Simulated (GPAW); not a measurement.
# Li2O (Fm-3m) in GPAW: convergence with bands over plane waves of the response, part 2 of 2

GPAW 26.7.0. The steps go on from the part before.

## Step 3: With bands over plane waves of the response 0.25

run.py reads:

```python
import json
import numpy as np
import spglib
from ase import Atoms
from ase.dft.bandgap import bandgap
from ase.io import read, write
from gpaw import GPAW, PW
from gpaw.response.g0w0 import G0W0

atoms = read('Li2O.cif')
cell, positions, numbers = spglib.find_primitive(
    (atoms.cell[:], atoms.get_scaled_positions(), atoms.numbers), symprec=1e-4)
atoms = Atoms(numbers, cell=cell, scaled_positions=positions, pbc=True)

calc = GPAW(mode=PW(650),
            xc='PBE',
            kpts={'size': (5, 5, 5), 'gamma': True},
            occupations={'name': 'fermi-dirac', 'width': 0.001},
            nbands=12,
            convergence={'density': 1e-06},
            maxiter=150,
            txt='gpaw.txt')
atoms.calc = calc
energy = atoms.get_potential_energy()
calc.write('gs.gpw')
write('result.traj', atoms)
print(f'Energy: {energy:.6f} eV')
print('Fermi level:', round(calc.get_fermi_level(), 4), 'eV')
print(f'Gap: {bandgap(calc)[0]:.4f} eV, direct: {bandgap(calc, direct=True)[0]:.4f} eV')

calc.diagonalize_full_hamiltonian(nbands=22)
calc.write('full.gpw', mode='all')

ibz = calc.get_ibz_k_points()
gap, vbm, cbm = bandgap(calc, output=None)
gap, direct, _ = bandgap(calc, direct=True, output=None)
gamma = int(np.abs(ibz).sum(1).argmin())
kpts = sorted({gamma, vbm[1], cbm[1], direct[1]})
gw = G0W0(calc='full.gpw',
          filename='gw',
          ecut=120,
          ecut_extrapolation=False,
          relbands=(-1, 1),
          kpts=kpts,
          integrate_gamma='WS',
          nbands=18,
          ppa=True)
gw.calculate()
results = {mode: {key: np.asarray(r[key]).tolist() for key in ['f', 'eps', 'vxc', 'exx', 'sigma', 'Z', 'qp', 'sigma_eskn']}
           for mode, r in gw.all_results.items()}
json.dump({'kpts': ibz[kpts].tolist(), 'results': results}, open('gw.json', 'w'))
for mode, r in results.items():
    f, qp = np.array(r['f']), np.array(r['qp'])
    print(mode, 'quasiparticle energies (eV):')
    print(qp.round(3))
    print(mode, 'gap:', round(qp[f < 0.5].min() - qp[f > 0.5].max(), 4), 'eV')
```

Li2O.cif is that of step 2.

Potentials or basis: GPAW PAW data sets (gpaw-data 1.2.1), pw.

Launch:

```sh
$ OMP_NUM_THREADS=1 python run.py
```

The run converged. Its results:

```
Free energy                              : -14.4041 eV
Band gap on the k mesh, mean-field level : 5.09 eV, direct
Quasiparticle gap                        : 7.17 eV
Least direct quasiparticle gap           : 7.17 eV
```

## Step 4: With bands over plane waves of the response 0.4

Edit run.py of step 3 so:

```diff
@@ -30,3 +30,3 @@
 
-calc.diagonalize_full_hamiltonian(nbands=22)
+calc.diagonalize_full_hamiltonian(nbands=34)
 calc.write('full.gpw', mode='all')
@@ -45,3 +45,3 @@
           integrate_gamma='WS',
-          nbands=18,
+          nbands=30,
           ppa=True)
```

Li2O.cif is that of step 3.

Launch:

```sh
$ OMP_NUM_THREADS=1 python run.py
```

Results (log left out):

```
Free energy                              : -14.4041 eV
Band gap on the k mesh, mean-field level : 5.09 eV, direct
Quasiparticle gap                        : 7.18 eV
Least direct quasiparticle gap           : 7.18 eV
```

## Step 5: With bands over plane waves of the response 0.6

Edit run.py of step 4 so:

```diff
@@ -30,3 +30,3 @@
 
-calc.diagonalize_full_hamiltonian(nbands=34)
+calc.diagonalize_full_hamiltonian(nbands=49)
 calc.write('full.gpw', mode='all')
@@ -45,3 +45,3 @@
           integrate_gamma='WS',
-          nbands=30,
+          nbands=45,
           ppa=True)
```

Li2O.cif is that of step 4.

Launch:

```sh
$ OMP_NUM_THREADS=1 python run.py
```

It converged, with:

- Free energy: -14.4041 eV
- Band gap on the k mesh, mean-field level: 5.09 eV, direct
- Quasiparticle gap: 7.23 eV
- Least direct quasiparticle gap: 7.23 eV

## Step 6: With bands over plane waves of the response 0.8

Edit run.py of step 5 so:

```diff
@@ -30,3 +30,3 @@
 
-calc.diagonalize_full_hamiltonian(nbands=49)
+calc.diagonalize_full_hamiltonian(nbands=64)
 calc.write('full.gpw', mode='all')
@@ -45,3 +45,3 @@
           integrate_gamma='WS',
-          nbands=45,
+          nbands=60,
           ppa=True)
```

Li2O.cif is that of step 5.

Potentials or basis: GPAW PAW data sets (gpaw-data 1.2.1), pw.

Launch:

```sh
$ OMP_NUM_THREADS=1 python run.py
```

It converged, with:

```
Free energy                              : -14.4041 eV
Band gap on the k mesh, mean-field level : 5.09 eV, direct
Quasiparticle gap                        : 7.28 eV
Least direct quasiparticle gap           : 7.28 eV
```

## Step 7: With bands over plane waves of the response 1

Edit run.py of step 6 so:

```diff
@@ -30,3 +30,3 @@
 
-calc.diagonalize_full_hamiltonian(nbands=64)
+calc.diagonalize_full_hamiltonian(nbands=79)
 calc.write('full.gpw', mode='all')
@@ -45,3 +45,3 @@
           integrate_gamma='WS',
-          nbands=60,
+          nbands=75,
           ppa=True)
```

Li2O.cif is that of step 6.

Launch:

```sh
$ OMP_NUM_THREADS=1 python run.py
```

Results (log left out):

| Item | Value |
| --- | --- |
| Free energy | -14.4041 eV |
| Band gap on the k mesh, mean-field level | 5.09 eV, direct |
| Quasiparticle gap | 7.31 eV |
| Least direct quasiparticle gap | 7.31 eV |

## Step 8: With bands over plane waves of the response 1.4

Edit run.py of step 7 so:

```diff
@@ -30,3 +30,3 @@
 
-calc.diagonalize_full_hamiltonian(nbands=79)
+calc.diagonalize_full_hamiltonian(nbands=109)
 calc.write('full.gpw', mode='all')
@@ -45,3 +45,3 @@
           integrate_gamma='WS',
-          nbands=75,
+          nbands=105,
           ppa=True)
```

Li2O.cif is that of step 7.

Launch:

```sh
$ OMP_NUM_THREADS=1 python run.py
```

It converged, with:

```yaml
Free_energy: -14.4041 eV
Band_gap_on_the_k_mesh_mean-field_level: 5.09 eV, direct
Quasiparticle_gap: 7.34 eV
Least_direct_quasiparticle_gap: 7.34 eV
```

## Step 9: Summary

```
bands over plane waves of the response  quasiparticle gap at the points computed (eV)  SCF cycles
                                  0.15                                          7.287          11
                                  0.25                                          7.171          11
                                   0.4                                          7.176          11
                                   0.6                                          7.233          11
                                   0.8                                          7.278          11
                                     1                                          7.311          11
                                   1.4                                          7.343          11
```

Against the tightest run, the quasiparticle gap at the points computed stays within 0.05 eV from 1 on. The tightest run that finished is the yardstick and may itself not be fully converged.

Caveats: all runs use coarse meshes; the quasiparticle gap is taken among the few k points that were corrected; the long-wavelength limit can be off by a per cent or two; an odd mesh through Γ misses points on the zone boundary, where band edges often lie.
